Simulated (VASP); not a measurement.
The system is CaF2.

```
CELL_PARAMETERS angstrom
3.74957 0.00000 0.00000
0.00000 3.74957 0.00000
0.00000 0.00000 3.02289
ATOMIC_POSITIONS crystal
Ca 0.00000 0.00000 0.50000
F 0.50000 0.00000 0.00000
F 0.00000 0.50000 0.00000
```

The cell comes from a database or a generator and needn't be the stable form of this composition.

| Quantity | Value |
| --- | --- |
| Program | VASP 6.6.1 |
| Task | relaxation of cell and atoms |
| Functional | RPBE |
| Potentials or basis | VASP PAW PBE potentials, release 64 (Ca_sv, F) |
| Cutoff | 600 eV |
| k mesh | 7 × 7 × 9 |
| Occupations | fermi-dirac, width 0.05 eV |
| Spin | no spin polarisation |

At the start: pressure 3.7 GPa; volume 14.17 Å³/atom.

Where does the relaxation end?

Over 8 steps the energy falls by 8.4 meV/atom and the volume is 14.92 Å³/atom (+5.3 %); space group P4/mmm (No. 123, to 0.05 Å).

The path:
```
step  energy change (eV)  largest force (eV/Å)  pressure (GPa)  volume (Å³)
   1              0.0000                0.0000            3.74        42.50
   2             -0.0249                0.0000            0.27        44.57
   3             -0.0250                0.0000           -0.01        44.76
   4             -0.0250                0.0000            0.06        44.71
   5             -0.0251                0.0000            0.05        44.72
   6             -0.0251                0.0000            0.06        44.72
   7             -0.0251                0.0000            0.06        44.72
   8             -0.0251                0.0000            0.00        44.76
```

Final structure:
```xyz
3
Lattice="3.8167 0.0000 0.0000 0.0000 3.8167 0.0000 0.0000 0.0000 3.0728" Properties=species:S:1:pos:R:3 pbc="T T T"
Ca    0.0000    0.0000    1.5364
F     1.9084    0.0000    0.0000
F     0.0000    1.9084    0.0000
```

Caveat: the PAW data sets were made with another functional, which shifts forces and pressure a little.

The RPBE cell relaxation behind this (3 atoms in its input) took 1.8 min (wall time) on one MPI rank of Intel Xeon 6975P-C (Granite Rapids). Launch command: `mpirun -np 1 vasp_std > vasp.out`. The host was shared with other jobs, which can slow a run.
